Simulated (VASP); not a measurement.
# Vacuum levels of a slab or layer: sheets

LDA, VASP 6.6.1. Vacuum (Å): 25; k-point spacing in the plane (1/Å): 0.13; In-plane mesh in multiples of three: yes; Dipole correction: yes; Starting cell: layer relaxed first with the same functional. Cutoff, mesh and other numerical settings are chosen for each system.

| System | k mesh | Gap on the mesh (eV) |
|---|---|---|
| BN | 24 × 24 × 1 | 4.60 |
| WSeS | 18 × 18 × 1 | 1.83 |
| ZrSe₂ | 18 × 18 × 1 | 0.28 |
| InSe | 15 × 15 × 1 | 1.68 |
| Bi₂Se₃ | 15 × 15 × 1 | ? |
| Bi₂Te₃ | 15 × 15 × 1 | 0.94 |

What does the same calculation give for Bi₂Se₃?

## Answer

Gap on the mesh (eV): 0.79.

Limits: Band edges are those on the mesh, and even and odd meshes hold different points; spin-orbit coupling is left out, which matters most with heavy elements.

## Input for BN

INCAR:
```
SYSTEM = BN
PREC = Accurate
ENCUT = 725
EDIFF = 1E-7
ISMEAR = 0
SIGMA = 0.02
LREAL = .False.
LASPH = .True.
ALGO = Normal
NELM = 120
LWAVE = .False.
LCHARG = .False.
GGA = CA
KPAR = 4
LVHAR = .True.
LVACPOTAV = .True.
LDIPOL = .True.
IDIPOL = 3
DIPOL = 0.5 0.5 0.5
AMIN = 0.01
```

KPOINTS:
```
Automatic mesh
0
Gamma
  24 24 1
  0 0 0
```

POSCAR:
```
BN
1.0
    2.4894083377      0.0000000000      0.0000000000
   -1.2447041689      2.1558908609      0.0000000000
    0.0000000000      0.0000000000     25.0000000000
N B
1 1
Direct
    0.0000000000      0.0000000000      0.5000000000
    0.3333333334      0.6666666666      0.5000000000
```

Commands:
```
cat potpaw_LDA.64/N/POTCAR potpaw_LDA.64/B/POTCAR > POTCAR
mpirun -np 4 vasp_std > vasp.out
```

Cost: 6 timed runs behind this took 29 s to 2.1 min of wall time each (median 65 s), on 4 MPI ranks of various AMD EPYC and Intel Xeon processors. The hosts were shared with other jobs.
